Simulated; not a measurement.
Au$_{2}$S: how the free axis answers a strain

Au$_{2}$S, Pn-3m, a = 5.237 Å. The structure is a COD entry; whether it is the stable form wasn't checked. The program: PBEsol, PAW, 420 eV, Γ-centred 6×6×6 mesh on 6 atoms, Gaussian smearing 0.02 eV; no spin polarisation. Series: biaxial strain in the a-b plane, c and atoms relaxed; x is the strain in per cent. y is the change of c in per cent of 5.237 Å.

```
x (%) y (%)
 -3.0   5.55
 -2.0   3.71
 -1.0   1.84
  0.0   0.00
  1.0  -1.89
  2.0  -3.75
  3.0      ?
```

Task: Fit y = c1 x + c2 x² to the other rows, say what c1 measures, and predict the missing y.

Result: Least squares on the rows shown. y = −1.866 x − 0.005522 x². With no stress along c, c1 = −2C12/C11 = -1.866. At −2 the volume would not change at all; a value this near to it means that the crystal resists a change of volume much more than one of shape. At x = 3.0 the fit asked for gives -5.65 %. The run gave -5.62 %, so the fit is 0.03 % too low, a small miss on the scale of the series.

Spin–orbit coupling is left out, which can shift energies with elements as heavy as these.

Run times: 14 of the runs behind this (inputs of 6 atoms) took 6.2 to 86 s of wall time each (median 49 s), on one thread of Arm Neoverse V1 or Arm Neoverse V2. Of these: PBEsol single point, 6.2 s; PBEsol cell relaxation (6 runs), 65 to 86 s each. Each time covers all that its run computed. The hosts were shared, and the program was a development build.
